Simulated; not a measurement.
# SnAu5 (R32): equation of state

How stiff is SnAu5 in PBE, and what volume does it want? The cell is scaled to several volumes.

Everything below comes from runs of the program. Logs are shortened: lines on timing, memory, paths and dates and some standing lists are left out, and cuts for length are marked.

## Step 1: Starting point

It takes space group R32 (No. 155, trigonal). The conventional cell has a = 5.092 Å, b = 5.092 Å, c = 14.333 Å, α = 90.00°, β = 90.00°, γ = 120.00°. Around Au (site symmetry 2) lie 10 Au at 2.88 to 2.97 Å and 2 Sn at 2.94 Å. Au (site symmetry 3) has 9 Au at 2.91 to 2.94 Å and 3 Sn at 2.94 Å as nearest neighbours. Around Sn (site symmetry 32) lie 12 Au at 2.94 Å.

## Step 2: Single point, PBE, 16.81 Å³/atom (volume scaled by 0.94)

input.yaml reads:

```yaml
crystal:
  lattice:
    - [2.4940262328, 1.4399267169, 4.6801358988]
    - [-2.4940262328, 1.4399267169, 4.6801358988]
    - [0.0, -2.8798534337, 4.6801358988]
  atoms:
    - { symbol: Au, position: [0.17365, 0.82635, 0.5] }
    - { symbol: Au, position: [0.82635, 0.5, 0.17365] }
    - { symbol: Au, position: [0.5, 0.17365, 0.82635] }
    - { symbol: Au, position: [0.3307, 0.3307, 0.3307] }
    - { symbol: Au, position: [0.6693, 0.6693, 0.6693] }
    - { symbol: Sn, position: [0.0, 0.0, 0.0] }
hamiltonian:
  xc: pbe
  pseudopotentials: { kind: paw }
kpoints:
  mp_grid: { grid: [6, 6, 6] }
scf:
  occupations: { method: fermi_dirac, width: 0.05 }
output:
  forces: true
  stress: true
  eigenvalues: true
  write_density: true
  write_potential: true
  elf: true
  volumetric_format: npy
```

Potentials or basis: built-in PAW.

The run is started by

```sh
$ dft run input.yaml --threads 2 --pin off --max-ram 5120MiB --backend cpu --events-out ev --progress --plain --runs-dir out
```

Standard output:

```text
Warning: RAYON_NUM_THREADS=2 ignored (pool sized by the plan → 2); use --threads N
Engine: dft, aarch64-unknown-linux-gnu
Pseudopotentials: kind: paw
Pseudopotential: Au, paw, valence charge 19, recommended cutoff 420 eV (normal), Au.paw
Pseudopotential: Sn, paw, valence charge 14, recommended cutoff 420 eV (normal), Sn.paw
Functional definition: PBE
  parameter kappa = 0.804
  parameter beta = 0.06672455060314922
  exchange = pbe_x(kappa = kappa, mu = beta*pi^2/3)
  correlation = pbe_c(beta = beta)
Crystal: 6 atoms, lattice volume = 100.844 Å³
Basis set: ecut = 420 eV, 1965 PW (Γ), exchange–correlation on 80×80×80 points (8 copies of the dense FFT grid, shifted against one another)
Bands: 66, of which v1, the nominal top of the filled ones, is band 55 counted from 1 (54 counted from 0)
Symmetry: 6 space group operations
Space group: R32 (ITA 155), of the structure as read, at distance tolerance 4.7e-5 Å
k-points: 32 of 216 (time reversal used)
Non-local potential: Au, projectors of the file, l = 0: 3, l = 1: 2, l = 2: 2, l = 3: 1
Non-local potential: Sn, projectors of the file, l = 0: 2, l = 1: 2, l = 2: 2, l = 3: 2
PAW form: soft (Blöchl's): semilocal exchange-correlation on the pseudo side does not see the compensation charge
PAW one-centre angular grid: Au, 590 points (default); XC on 64 Gauss nodes
PAW one-centre angular grid: Sn, 590 points (default); XC on 64 Gauss nodes
Initial density: superposition of atomic densities (neutral atoms: chi_scale 0, normalization atom), corrected by the library's trained network
Initial wavefunctions: pseudopotential atomic-orbital guess
Functional: x = pbe(κ = 0.804, μ = 0.2195149727645171), c = pbe(β = 0.06672455060314922)
SCF iter   1: F=—  HF=-71770.394422 eV  |F-HF|=—  |Δ(HF+E_count)|=         —  Δρ=3.29e-3  dr2=5.83e-3  ethr=1.77e-3  ⟨swp⟩=6.2  Hψ=7562  notcnv=0  defer=16
preconditioner: auto → Kerker (q_TF=auto, 2.764 Å⁻¹)  [metal: Δε(μ)=0.041 eV  Ē_g=13.087 eV  σ=0.050 eV  W_gap=0.20  n_scr=34 (ndim 8)  ℏωp=30.7 eV  f_vac=0.000  D(μ)=3.21/eV (n_scr^D=20)]
SCF iter   2: F=—  HF=-71770.395646 eV  |F-HF|=—  |Δ(HF+E_count)|=   1.22e-3  Δρ=1.83e-3  dr2=1.65e-3  ethr=5.34e-6  ⟨swp⟩=2.3  Hψ=3837  notcnv=0  defer=77
SCF iter   3: F=—  HF=-71770.396145 eV  |F-HF|=—  |Δ(HF+E_count)|=   4.99e-4  Δρ=3.42e-4  dr2=1.15e-4  ethr=1.51e-6  ⟨swp⟩=2.2  Hψ=2954  notcnv=0  defer=77
SCF iter   4: F=—  HF=-71770.396142 eV  |F-HF|=—  |Δ(HF+E_count)|=   3.14e-6  Δρ=8.79e-5  dr2=1.23e-5  ethr=1.05e-7  ⟨swp⟩=2.4  Hψ=2949  notcnv=0  defer=77
SCF iter   5: F=—  HF=-71770.396132 eV  |F-HF|=—  |Δ(HF+E_count)|=   1.02e-5  Δρ=1.97e-5  dr2=1.07e-6  ethr=1.13e-8  ⟨swp⟩=2.0  Hψ=2908  notcnv=0  defer=77
SCF iter   6: F=-71770.396131 eV  HF=-71770.396132 eV  |F-HF|=5.88e-8  |Δ(HF+E_count)|=   1.77e-7  Δρ=8.14e-6  dr2=6.70e-8  ethr=9.17e-11  ⟨swp⟩=12.4  Hψ=15955  notcnv=0
SCF 1 converged in 6 iterations: F = -71770.396131 eV  dr2 = 6.70e-8
SCF converged after 6 iterations
Free energy (F): -71770.396131 eV
Harris-Foulkes:  -71770.396132 eV  (|F-HF|=5.88e-8)
Internal energy: -71770.370833 eV  (E = F + TS)
E sigma→0 (E₀):  -71770.383482 eV
Entropy (-TS):   -0.025298 eV (-4.216 meV/atom)
Fermi energy:    21.207929 eV
--- Per-component energies (eV) ---
  E_band       = -980.565044
  E_kinetic    = 3223.452769
  E_local      = -9073.215484  (includes V_loc(G=0)·N_el)
  E_nonlocal   = 337.530491
  E_hartree    = 4089.129862
  E_xc         = -1528.572904
  E_vxc        = -1480.665593  (∫ρ·V_xc dr)
  E_paw        = -52671.940366  (= ΣΔE_a)
  E_vpaw       = -2165.928666  (= ΣTr[D̂ρ^β])
  E_aug_tail   = 0.007282  (compensation charges beyond the density's cutoff)
  E_ewald      = -16146.762482
  E_smearing   = -0.025298  (= −TS)
  E_closure    = -0.000000  (closes the sum)
  Σ components = -71770.396131   (vs F -71770.396131, Δ=0.00e0)
--- Forces (eV/Å), atoms counted from 1 ---
  atom   1  Au    -0.17812100     0.00000000     0.00000000
  atom   2  Au     0.08906050     0.15425731    -0.00000000
  atom   3  Au     0.08906050    -0.15425731     0.00000000
  atom   4  Au     0.00000000    -0.00000000    -0.03982476
  atom   5  Au     0.00000000     0.00000000     0.03982476
  atom   6  Sn     0.00000000    -0.00000000     0.00000000
  max |Σ_I F_I| component: 1.51e-16 eV/Å
--- Stress (GPa, compression-positive) ---
       20.172434       0.000000      -0.000000
        0.000000      20.172434      -0.000000
        0.000000      -0.000000      18.852332
  P = ⅓ Tr σ = 19.7324 GPa (197.324 kbar)
--- Band table (eV; the first three rows and the last of 32) ---
  k-point 0: bands = ["-84.8738", "-84.8673", "-84.7230", "-84.7136", "-84.7136", "-36.4045", "-36.4045", "-36.3759", "-36.3200", "-36.3200", "-36.3168", "-36.2258", "-36.2258", "-36.2244", "-36.1827", "-36.1827", "-36.1773", "-36.1369", "-36.0713", "-36.0713", "-0.7693", "-0.7658", "-0.7658", "-0.7552", "-0.7552", "9.4925", "13.1477", "14.4872", "14.4872", "14.5352", "14.7028", "14.7028", "15.0029", "15.6503", "15.7484", "15.7484", "15.9306", "15.9306", "16.0674", "16.3075", "16.3075", "16.5926", "16.6504", "16.6504", "17.1082", "17.1082", "17.9042", "17.9042", "18.2617", "18.4076", "18.4076", "18.6195", "20.6532", "22.4593", "22.4593", "23.0489", "23.4175", "23.8677", "23.8677", "25.2451", "25.2451", "25.8781", "26.0822", "27.3340", "27.3340", "33.6140"]
  k-point 1: bands = ["-84.8734", "-84.8677", "-84.7223", "-84.7141", "-84.7139", "-36.4077", "-36.3992", "-36.3699", "-36.3231", "-36.3197", "-36.3162", "-36.2414", "-36.2294", "-36.2144", "-36.1868", "-36.1766", "-36.1612", "-36.1340", "-36.0857", "-36.0751", "-0.7686", "-0.7676", "-0.7666", "-0.7568", "-0.7536", "9.7735", "13.2832", "13.9955", "14.2530", "14.4393", "14.6029", "15.0198", "15.2004", "15.3104", "15.6289", "15.7173", "15.8390", "16.0106", "16.1775", "16.3175", "16.4858", "16.5837", "16.7743", "16.8520", "16.9524", "17.0887", "17.4257", "17.9753", "18.1939", "18.3574", "18.4828", "19.5606", "20.2923", "21.3032", "21.6759", "23.0071", "23.1618", "24.0234", "24.3065", "24.4461", "25.1963", "26.5044", "27.8497", "28.7447", "29.1486", "31.7400"]
  k-point 2: bands = ["-84.8724", "-84.8687", "-84.7204", "-84.7155", "-84.7144", "-36.4124", "-36.3883", "-36.3544", "-36.3301", "-36.3247", "-36.3124", "-36.2527", "-36.2293", "-36.2120", "-36.1856", "-36.1734", "-36.1411", "-36.1220", "-36.1162", "-36.0863", "-0.7739", "-0.7684", "-0.7642", "-0.7581", "-0.7524", "10.5316", "13.0086", "13.9075", "14.0553", "14.1832", "14.4789", "14.8383", "15.0821", "15.2362", "15.4298", "15.6917", "15.8969", "15.9291", "16.1377", "16.4176", "16.4917", "16.6784", "16.8041", "17.0286", "17.0361", "17.3856", "17.6721", "17.9975", "18.1565", "18.1896", "18.5842", "19.1570", "19.9380", "20.3812", "21.1055", "22.2267", "22.7410", "24.0275", "24.1528", "25.2982", "26.7256", "28.3928", "29.6664", "30.7767", "31.2766", "31.5639"]
  k-point 31: bands = ["-84.8736", "-84.8673", "-84.7232", "-84.7136", "-84.7136", "-36.3996", "-36.3996", "-36.3167", "-36.3167", "-36.3036", "-36.2985", "-36.2538", "-36.2310", "-36.2310", "-36.2063", "-36.1844", "-36.1844", "-36.1709", "-36.0727", "-36.0727", "-0.7673", "-0.7673", "-0.7649", "-0.7538", "-0.7538", "10.7818", "12.2283", "14.3903", "14.3903", "14.6087", "14.6087", "14.8210", "15.0031", "15.3176", "15.4820", "15.4820", "15.8935", "15.8944", "15.9330", "15.9330", "16.5354", "16.5354", "16.6281", "16.6281", "16.6956", "17.6931", "17.6931", "18.0399", "18.0399", "18.1472", "18.1472", "18.2825", "20.4479", "22.1461", "22.1461", "22.6343", "23.1533", "23.1533", "26.6728", "26.8250", "26.8250", "27.7694", "28.2502", "28.2502", "30.4594", "30.5667"]
```

Run time: 15 s. Hardware: 2 threads of Arm Neoverse V1, shared host; peak memory 0.47 GiB.

Results:

```
Free energy            : -71770.3961 eV
Pressure               : 19.7 GPa
Largest force          : 0.178 eV/Å
Band gap on the k mesh : none (metal or under the smearing width)
```

## Step 3: Single point, PBE, 17.16 Å³/atom (volume scaled by 0.96)

Changes to input.yaml since step 2:

```diff
@@ -2,5 +2,5 @@
   lattice:
-    - [2.4940262328, 1.4399267169, 4.6801358988]
-    - [-2.4940262328, 1.4399267169, 4.6801358988]
-    - [0.0, -2.8798534337, 4.6801358988]
+    - [2.5115903765, 1.45006738, 4.7130956882]
+    - [-2.5115903765, 1.45006738, 4.7130956882]
+    - [0.0, -2.9001347599, 4.7130956882]
   atoms:
```

Potentials or basis: built-in PAW.

The run is started by

```sh
$ dft run input.yaml --threads 2 --pin off --max-ram 5120MiB --backend cpu --events-out ev --progress --plain --runs-dir out
```

Run time: 15 s. Hardware: 2 threads of Arm Neoverse V1, shared host; peak memory 0.47 GiB.

The run converged. Its results:

| Item | Value |
| --- | --- |
| Free energy | -71770.6301 eV |
| Pressure | 15.3 GPa |
| Largest force | 0.144 eV/Å |
| Band gap on the k mesh | none (metal or under the smearing width) |

## Step 4: Single point, PBE, 17.52 Å³/atom (volume scaled by 0.98)

Changes to input.yaml since step 3:

```diff
@@ -2,5 +2,5 @@
   lattice:
-    - [2.5115903765, 1.45006738, 4.7130956882]
-    - [-2.5115903765, 1.45006738, 4.7130956882]
-    - [0.0, -2.9001347599, 4.7130956882]
+    - [2.5289122368, 1.4600681607, 4.7456008236]
+    - [-2.5289122368, 1.4600681607, 4.7456008236]
+    - [0.0, -2.9201363213, 4.7456008236]
   atoms:
@@ -23,5 +23 @@
   eigenvalues: true
-  write_density: true
-  write_potential: true
-  elf: true
-  volumetric_format: npy
```

The run is started by

```sh
$ dft run input.yaml --threads 2 --pin off --max-ram 5120MiB --backend cpu --events-out ev --progress --plain --runs-dir out
```

It took 11 s on 2 threads of Arm Neoverse V1, shared host; peak memory 0.47 GiB.

Results (log left out):

```yaml
Free_energy: -71770.8083 eV
Pressure: 11.4 GPa
Largest_force: 0.114 eV/Å
Band_gap_on_the_k_mesh: none (metal or under the smearing width)
```

## Step 5: Single point, PBE, 17.88 Å³/atom

Changes to input.yaml since step 4:

```diff
@@ -2,5 +2,5 @@
   lattice:
-    - [2.5289122368, 1.4600681607, 4.7456008236]
-    - [-2.5289122368, 1.4600681607, 4.7456008236]
-    - [0.0, -2.9201363213, 4.7456008236]
+    - [2.546, 1.4699337854, 4.7776666667]
+    - [-2.546, 1.4699337854, 4.7776666667]
+    - [0.0, -2.9398675707, 4.7776666667]
   atoms:
```

The run is started by

```sh
$ dft run input.yaml --threads 2 --pin off --max-ram 5120MiB --backend cpu --events-out ev --progress --plain --runs-dir out
```

Wall time 11 s (2 threads of Arm Neoverse V1, shared host); peak memory 0.47 GiB.

The run converged. Its results:

* Free energy: -71770.9374 eV
* Pressure: 8.0 GPa
* Largest force: 0.086 eV/Å
* Band gap on the k mesh: none (metal or under the smearing width)

## Step 6: Single point, PBE, 18.24 Å³/atom (volume scaled by 1.02)

Changes to input.yaml since step 5:

```diff
@@ -2,5 +2,5 @@
   lattice:
-    - [2.546, 1.4699337854, 4.7776666667]
-    - [-2.546, 1.4699337854, 4.7776666667]
-    - [0.0, -2.9398675707, 4.7776666667]
+    - [2.5628614185, 1.4796687299, 4.8093077654]
+    - [-2.5628614185, 1.4796687299, 4.8093077654]
+    - [0.0, -2.9593374598, 4.8093077654]
   atoms:
```

Potentials or basis: built-in PAW.

The run is started by

```sh
$ dft run input.yaml --threads 2 --pin off --max-ram 5120MiB --backend cpu --events-out ev --progress --plain --runs-dir out
```

Wall time 11 s (2 threads of Arm Neoverse V1, shared host); peak memory 0.47 GiB.

It converged, with:

```
Free energy            : -71771.0234 eV
Pressure               : 4.9 GPa
Largest force          : 0.061 eV/Å
Band gap on the k mesh : none (metal or under the smearing width)
```

## Step 7: Single point, PBE, 18.60 Å³/atom (volume scaled by 1.04)

Changes to input.yaml since step 6:

```diff
@@ -2,5 +2,5 @@
   lattice:
-    - [2.5628614185, 1.4796687299, 4.8093077654]
-    - [-2.5628614185, 1.4796687299, 4.8093077654]
-    - [0.0, -2.9593374598, 4.8093077654]
+    - [2.5795038421, 1.4892772377, 4.8405379117]
+    - [-2.5795038421, 1.4892772377, 4.8405379117]
+    - [0.0, -2.9785544752, 4.8405379117]
   atoms:
```

The run is started by

```sh
$ dft run input.yaml --threads 2 --pin off --max-ram 5120MiB --backend cpu --events-out ev --progress --plain --runs-dir out
```

Wall time 11 s (2 threads of Arm Neoverse V1, shared host); peak memory 0.47 GiB.

Results (log left out):

* Free energy: -71771.0714 eV
* Pressure: 2.3 GPa
* Largest force: 0.047 eV/Å
* Band gap on the k mesh: none (metal or under the smearing width)

## Step 8: Single point, PBE, 18.95 Å³/atom (volume scaled by 1.06)

Changes to input.yaml since step 7:

```diff
@@ -2,5 +2,5 @@
   lattice:
-    - [2.5795038421, 1.4892772377, 4.8405379117]
-    - [-2.5795038421, 1.4892772377, 4.8405379117]
-    - [0.0, -2.9785544752, 4.8405379117]
+    - [2.5959342459, 1.4987633357, 4.8713701946]
+    - [-2.5959342459, 1.4987633357, 4.8713701946]
+    - [0.0, -2.9975266713, 4.8713701946]
   atoms:
```

The run is started by

```sh
$ dft run input.yaml --threads 2 --pin off --max-ram 5120MiB --backend cpu --events-out ev --progress --plain --runs-dir out
```

It took 12 s on 2 threads of Arm Neoverse V1, shared host; peak memory 0.47 GiB.

Results (log left out):

| Item | Value |
| --- | --- |
| Free energy | -71771.0860 eV |
| Pressure | -0.1 GPa |
| Largest force | 0.047 eV/Å |
| Band gap on the k mesh | none (metal or under the smearing width) |

## Step 9: Equation of state, PBE

Potentials or basis: built-in PAW.

This step only gathers the single runs of the series.

Results:

```
Equilibrium volume                        : 18.94 Å³/atom (rough: see the caveat)
Bulk modulus at fixed shape and positions : 116 GPa (rough)
```

Energy against volume, from the lowest point:
```
volume (Å³/atom)  energy (meV/atom)
          16.807             114.98
          17.165              75.98
          17.523              46.29
          17.880              24.76
          18.238              10.43
          18.595               2.44
          18.953               0.00
```

Caveat: the minimum lies near or beyond the end of the volumes run; the cell was scaled at fixed shape and fractional positions, which overstates the stiffness of a crystal with free parameters, most of all of layers and chains. Spin-orbit coupling is left out, which matters for the levels of Au.
